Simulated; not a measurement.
A plane-wave DFT run (scalar-relativistic PAW potentials unless the input names others): input and command.

```yaml
crystal:
  lattice:
    - [3.1542061832, 0.0, 0.0]
    - [-1.5771030916, 2.7316226834, 0.0]
    - [0.0, 0.0, 12.1399091344]
  atoms:
    - { symbol: Xx, position: [0.3333333333, 0.6666666667, 0.25] }
    - { symbol: W, position: [0.6666666667, 0.3333333333, 0.75] }
    - { symbol: S, position: [0.3882457489, 0.7764914978, 0.6202874207] }
    - { symbol: S, position: [0.6666666667, 0.3333333333, 0.1202874207] }
    - { symbol: S, position: [0.3333333333, 0.6666666667, 0.8797125793] }
    - { symbol: S, position: [0.6666666667, 0.3333333333, 0.3797125793] }
basis:
  ecutwfc: 420
kpoints:
  mp_grid: { grid: [12, 12, 4] }
hamiltonian:
  xc: pbe
  dispersion: d3bj
scf:
  occupations: { method: gaussian, width: 0.05 }
  max_iter: 60
output:
  forces: true
  eigenvalues: true
  stress: true
```

```bash
dft run input.yaml --threads 2 --pin off --max-ram 5120MiB --backend cpu --events-out ev --progress --plain --runs-dir out
```

**Question.** Will this input run?

**Answer.** The program refuses it, because of an unknown element (crystal.atoms[0].symbol: "W" → "Xx"). With the sound run's settings it is accepted.

Abridged log:
```
Error: YAML parse error: error: line 7 column 17: `Xx` is not an element symbol (H … Og, case-exact)
 --> <input>:7:17
  |
5 |     - [0.0, 0.0, 12.1399091344]
6 |   atoms:
7 |     - { symbol: Xx, position: [0.3333333333, 0.6666666667, 0.25] }
  |                 ^ `Xx` is not an element symbol (H … Og, case-exact)
8 |     - { symbol: W, position: [0.6666666667, 0.3333333333, 0.75] }
9 |     - { symbol: S, position: [0.3882457489, 0.7764914978, 0.6202874207] }
  |
```